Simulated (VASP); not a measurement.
# MgBr2 (P-3m1) in VASP: notebook, part 2 of 2

VASP 6.6.1.

## 4. Single point, PBEsol

INCAR

```
SYSTEM = MgBr2
PREC = Accurate ; ENCUT = 340
EDIFF = 1E-6 ; ISMEAR = 0
SIGMA = 0.05 ; LREAL = .FALSE.
LASPH = .TRUE. ; NELM = 100
ALGO = Normal ; ISIF = 2
LWAVE = .FALSE. ; LCHARG = .FALSE.
GGA = PS ; NBANDS = 15
ADDGRID = .FALSE.
```

KPOINTS

```
regular mesh
0
G
  6 6 3
  0 0 0
```

POSCAR

```
MgBr2
1.0
    3.8100000000      0.0000000000      0.0000000000
   -1.9050000000      3.2995567884      0.0000000000
    0.0000000000      0.0000000000      6.2600000000
Br Mg
2 1
Direct
    0.6666666667      0.3333333333      0.7500000000
    0.3333333333      0.6666666667      0.2500000000
    0.0000000000      0.0000000000      0.0000000000
```

Potentials or basis: VASP PAW PBE potentials, release 64 (Br, Mg).

The run is started by

```console
cat potpaw_PBE.64/Br/POTCAR potpaw_PBE.64/Mg/POTCAR > POTCAR
mpirun -np 1 vasp_std > vasp.out
```

OUTCAR:

```text
SYSTEM = MgBr2
   PREC = Accurate
   ENCUT = 340
   EDIFF = 1E-6
   ISMEAR = 0
   LREAL = .FALSE.
   LASPH = .TRUE.
   NELM = 100
   ISIF = 2
   GGA = PS

 Found     17 irreducible k-points:

 Following reciprocal coordinates:
            Coordinates               Weight
  0.000000  0.000000  0.000000      1.000000
  0.166667  0.000000  0.000000      6.000000
  0.333333  0.000000  0.000000      6.000000
  0.500000  0.000000  0.000000      3.000000
  0.166667  0.166667  0.000000      6.000000
  0.333333  0.166667  0.000000     12.000000
   k-points           NKPTS =     17   k-points in BZ     NKDIM =     17   number of bands    NBANDS=     15
   number of dos      NEDOS =    301   number of ions     NIONS =      3
   total plane-waves  NPLWV =  23040
   dimension x,y,z NGX =    24 NGY =   24 NGZ =   40
   dimension x,y,z NGXF=    48 NGYF=   48 NGZF=   80
   ions per type =               2   1
   NGX,Y,Z   is equivalent  to a cutoff of  10.47, 10.47, 10.62 a.u.
   NGXF,Y,Z  is equivalent  to a cutoff of  20.94, 20.94, 21.25 a.u.
 SYSTEM =  MgBr2
   PREC   = accura    normal or accurate (medium, high low for compatibility)
   ISTART =      0    job   : 0-new  1-cont  2-samecut
   ICHARG =      2    charge: 1-file 2-atom 10-const
   ISPIN  =      1    spin polarized calculation?
   LNONCOLLINEAR =      F non collinear calculations
   LSORBIT =      F    spin-orbit coupling
   LASPH  =      T    aspherical Exc in radial PAW
[... 152 lines left out ...]
      2     -12.7160      2.00000
      3      -2.9332      2.00000
      4      -2.2534      2.00000
      5      -1.6618      2.00000
      6      -1.3126      2.00000
      7      -0.7073      2.00000
      8      -0.5056      2.00000
      9       6.0324      0.00000
     10       7.6269      0.00000
     11       7.7499      0.00000
     12       8.9223      0.00000
     13       9.6923      0.00000
     14      10.3162      0.00000
     15      11.2999      0.00000

 [... further k-points ...]

------------------------ aborting loop because EDIFF is reached ----------------------------------------

  FORCE on cell =-STRESS in cart. coord.  units (eV):
  Direction    XX          YY          ZZ          XY          YZ          ZX
  --------------------------------------------------------------------------------------
  -------------------------------------------------------------------------------------
  Total       -0.3581726     -0.3581726     -0.7988585      0.0000000      0.0000000      0.0000000
  in kB       -7.2920222     -7.2920222    -16.2639317      0.0000000      0.0000000      0.0000000
  external PRESSURE =     -10.2826587 kB  Pullay stress =       0.0000000 kB

 VOLUME and BASIS-vectors are now :
 -----------------------------------------------------------------------------
  energy-cutoff  :      340.00
  volume of cell :       78.70
      direct lattice vectors                 reciprocal lattice vectors
     3.810000000  0.000000000  0.000000000     0.262467192  0.151535504  0.000000000
    -1.905000000  3.299556788  0.000000000     0.000000000  0.303071007  0.000000000
     0.000000000  0.000000000  6.260000000     0.000000000  0.000000000  0.159744409

 POSITION                                       TOTAL-FORCE (eV/Angst)
 -----------------------------------------------------------------------------------
      1.90500      1.09985      4.69500        -0.000000      0.000000      0.410933
     -0.00000      2.19970      1.56500         0.000000      0.000000     -0.410933
      0.00000      0.00000      0.00000         0.000000      0.000000      0.000000
 -----------------------------------------------------------------------------------
    total drift:                               -0.000000      0.000000     -0.000000

  FREE ENERGIE OF THE ION-ELECTRON SYSTEM (eV)
  ---------------------------------------------------
  free  energy   TOTEN  =        -9.9157289240 eV

  energy  without entropy=       -9.9157289240  energy(sigma->0) =       -9.91572892
```

OSZICAR:

```text
N       E                     dE             d eps       ncg     rms          rms(c)
DAV:   1     0.679338159587E+02    0.67934E+02   -0.49768E+03   518   0.613E+02
DAV:   2    -0.511791176966E+01   -0.73052E+02   -0.66864E+02   741   0.138E+02
DAV:   3    -0.101017368553E+02   -0.49838E+01   -0.49679E+01   657   0.399E+01
DAV:   4    -0.101382125889E+02   -0.36476E-01   -0.36473E-01   615   0.422E+00
DAV:   5    -0.101385154788E+02   -0.30289E-03   -0.30288E-03   650   0.384E-01    0.410E+00
DAV:   6    -0.994960734330E+01    0.18891E+00   -0.17894E-01   531   0.230E+00    0.252E+00
DAV:   7    -0.991732796392E+01    0.32279E-01   -0.10323E-01   629   0.171E+00    0.836E-01
DAV:   8    -0.991575202259E+01    0.15759E-02   -0.61137E-03   566   0.487E-01    0.518E-02
DAV:   9    -0.991572183850E+01    0.30184E-04   -0.41110E-04   678   0.145E-01    0.532E-02
DAV:  10    -0.991572607205E+01   -0.42335E-05   -0.36419E-05   594   0.376E-02    0.271E-02
DAV:  11    -0.991572845417E+01   -0.23821E-05   -0.33879E-06   622   0.121E-02    0.447E-03
DAV:  12    -0.991572892404E+01   -0.46988E-06   -0.10837E-06   465   0.668E-03
   1 F= -.99157289E+01 E0= -.99157289E+01  d E =-.359390E-12
```

Run time: 4.7 s. Hardware: 1 thread of Intel Xeon 6975P-C (Granite Rapids), shared host; peak memory 0.16 GiB.

These settings aren't checked as converged: the numbers below hold their error.

What came out:

```yaml
Free_energy: -9.9157 eV
Pressure: -1.0 GPa
Largest_force: 0.411 eV/Å
Band_gap_on_the_k_mesh: 4.11 eV, direct
```

Caveat: the PAW data sets were made with another functional, which shifts forces and pressure a little; the cell's inner coordinates are idealised or old, which leaves forces on the atoms; this functional lacks dispersion, which binds the layers, so the pressure and a relaxed spacing across them are unreliable.
